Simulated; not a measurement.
**C₂H₂Cl₂: one species, many methods**

Aim: compute C₂H₂Cl₂ with functionals from several rungs and with coupled cluster, and see how far each lands from CCSD(T) at the basis-set limit for the atomisation energy.

Method: functionals in def2-TZVPP, the program's frozen cores in correlated methods; program: unnamed code, Gaussian basis.

Levels to be run: LDA (SPW92), PBE-D4, revPBE-D4, BLYP-D4, r2SCAN-D4, B97M-V, PBE0-D4, B3LYP-D4, r2SCANh-D4, r2SCAN0-D4, HSE06-D4, BHLYP-D4, CAM-B3LYP-D4, LC-ωPBE, ωB97X-V, ωB97M-V, B2PLYP, PBE-QIDH; CCSD(T)/def2-SVP; CCSD(T)/def2-TZVPP; MP2/def2-QZVPP; extrapolation to the limit; RPA on PBE.

## (1) The geometry

The geometry comes from an earlier relaxation with PBE0-D4 in a triple-zeta def2 set; it is a stationary point.

SMILES `Cl/C=C/Cl`, 6 atoms, charge 0, spin multiplicity 1.

Atoms are counted from 1 here; the program's logs count them from 0.

Bond lengths: Cl1–C2 1.714 Å, C2–C3 1.322 Å, C2–H5 1.082 Å, C3–Cl4 1.714 Å, C3–H6 1.082 Å. Angles: Cl1–C2–C3 121.7°, Cl1–C2–H5 114.9°, C3–C2–H5 123.4°, C2–C3–Cl4 121.7°, C2–C3–H6 123.4°, Cl4–C3–H6 114.9°.

As a file:

```
Cl    1.72622   -0.26775    1.23016
C     0.61354   -0.23515   -0.07300
C    -0.61354    0.23516    0.07300
Cl   -1.72622    0.26768   -1.23015
H     0.99398   -0.62492   -1.00745
H    -0.99398    0.62496    1.00744
```

## (2) LDA

This LDA is Slater exchange with PW92 correlation.

Input file in.yaml:

```yaml
crystal:
  periodic: [false, false, false]
  atoms:
    - {symbol: Cl, position_ang: [1.726215, -0.267745, 1.230159]}
    - {symbol: C, position_ang: [0.613544, -0.235149, -0.072995]}
    - {symbol: C, position_ang: [-0.613541, 0.235160, 0.073003]}
    - {symbol: Cl, position_ang: [-1.726219, 0.267684, -1.230152]}
    - {symbol: H, position_ang: [0.993977, -0.624918, -1.007450]}
    - {symbol: H, position_ang: [-0.993977, 0.624959, 1.007445]}
basis:
  gaussian: {orbitals: def2-TZVPP}
hamiltonian: {xc: lda}
output: {orbitals: {seedname: orbitals}}
```

On the command line:

```
$ dft run in.yaml --threads 4 --pin off --events-out ev --progress --plain --max-ram 10444MiB
```

The runs that follow: PBE-D4 (GGA); revPBE-D4 (GGA); BLYP-D4 (GGA); r2SCAN-D4 (meta-GGA); B97M-V (meta-GGA); B3LYP-D4 (hybrid); r2SCANh-D4 (hybrid); r2SCAN0-D4 (hybrid); HSE06-D4 (hybrid); BHLYP-D4 (hybrid); CAM-B3LYP-D4 (range-separated); LC-ωPBE (range-separated); ωB97X-V (range-separated); ωB97M-V (range-separated); B2PLYP (double hybrid); PBE-QIDH (double hybrid); CCSD(T) in def2-SVP; CCSD(T) in def2-TZVPP; MP2 in def2-QZVPP; RPA on PBE orbitals.

**Question.** What will the summary of the whole plan be? Wanted: atomisation energy, CCSD(T)/CBS; farthest beyond LDA; mean size of error, GGA; mean size of error, meta-GGA; mean size of error, hybrid; mean size of error, range-separated; mean size of error, double hybrid; gap, smallest and largest; T1 diagnostic.

As calculated:

| quantity | value |
| --- | --- |
| atomisation energy, CCSD(T)/CBS | 2173.9 kJ/mol |
| functionals within 10.9 kJ/mol (0.5 %) | BLYP-D4, B3LYP-D4, r2SCANh-D4, CAM-B3LYP-D4, LC-ωPBE, ωB97X-V, PBE-QIDH |
| farthest beyond LDA | PBE-D4 (+102.2 kJ/mol) |
| mean size of error, GGA | 47.6 kJ/mol |
| mean size of error, meta-GGA | 23.5 kJ/mol |
| mean size of error, hybrid | 35.5 kJ/mol |
| mean size of error, range-separated | 7.5 kJ/mol |
| mean size of error, double hybrid | 17.3 kJ/mol |
| gap, smallest and largest | 4.50 eV (LDA (SPW92)), 11.66 eV (LC-ωPBE) |
| T1 diagnostic | 0.0102 |
| triples share of the correlation energy | 4.5 % |

LDA overbinds by 397.4 kJ/mol (18 %). PBE-D4 is off by +102.2 kJ/mol. Double hybrids carry the basis error of their MP2 part in triple zeta, and no dispersion term here, so their miss is partly the set-up's. By mean error the best rung here is range-separated (7.5 kJ/mol) and the worst beyond LDA is GGA (47.6 kJ/mol). The reference freezes the cores and leaves out relativity and excitations past (T), so misses under about 10.9 kJ/mol can't be ranked. Hartree-Fock recovers 70 % of the binding; the rest is correlation. CCSD(T) in def2-SVP is off by -124.2 kJ/mol, so the small basis spoils what the method gains. Orbital gaps span 4.5 to 11.7 eV; exact exchange widens them. Against the measured enthalpy of formation, CCSD(T)/CBS is off by -0.1 kJ/mol and PBE-D4 by -102.3 kJ/mol. Left out at every level are anharmonicity, which would lower the calculated values a little, and the spin-orbit lowering of the Cl, C atoms, which would raise them by several kJ/mol an atom or more for Cl, Br and I; core-valence correlation, missing in the reference, would lower it. The restricted reference is unstable towards a spin-broken one.

**Sources of the measured values.**

Q: How strongly does each isomer bind a positron?
A: Resonant annihilation in low-pressure gas gives binding energies of 66 ± 10 meV for the cis isomer and 14 ± 3 meV for the trans isomer [1]. The cis error bar is large because of additional uncertainties in the measurement [1].

Q: What is the dipole moment?
A: Reference works give 1.90 D [2] and 1.89 D [3] for the cis isomer. In the trans isomer the dipole vanishes by symmetry.

Q: What is the polarisability?
A: A reference work gives a mean electronic polarisability of 7.78 × 10⁻²⁴ cm³ [5]. This is an older value and not a fine test of a calculation.

Q: Where does ionisation begin?
A: Photoelectron spectra taken at 22.3 eV show signal from about 9.5 eV for both isomers, due to ionisation into the X state of the cation [4]. This onset lies below the vertical ionisation energy, which is what a calculation at the fixed neutral geometry gives.

Q: Where does the molecule absorb in the ultraviolet?
A: The broad absorption peaks near 190 nm (6.5 eV) for cis and near 200 nm (6.2 eV) for trans, as quoted from earlier work [4]. Its assignment to a π → π* transition draws on calculated excitation energies [4]. A band maximum is only an approximate measure of the vertical excitation energy.

Sources

[1] "Effect of chlorination on positron binding to hydrocarbons: experiment and theory" (2021, arXiv:2104.05338)
[2] a printed reference work, on selected electric dipole moments of small molecules
[3] a printed reference work, on dipole moments and molecular geometry
[4] "Ultrafast photochemical processes in 1,2-dichloroethene measured with a universal XUV probe" (2024, doi:10.1039/d4cp02952f)
[5] a printed reference work, on dielectric and polar properties of organic molecules

CRC Handbook of Chemistry and Physics reports, for the gas of C2H2Cl2 at 298.15 K: enthalpy of formation 5 kJ/mol.

Time and hardware: 23 of the runs behind this (inputs of 6 atoms) needed 0.55 to 38 s of wall time each (median 2 s), on 4 threads of Arm Neoverse V1. Of these: CCSD(T)/def2-SVP single point, 0.85 s; PBE-D4/def2-TZVPP single point, 1.1 s; CAM-B3LYP-D4/def2-TZVPP single point, 1.5 s; r2SCAN-D4/def2-TZVPP single point, 2.4 s; wB97M-V/def2-TZVPP single point, 4.9 s; PBE0-D4/def2-TZVP vibrational analysis, 38 s. Each time covers all that its run computed. The hosts were shared, and the program was a development build.
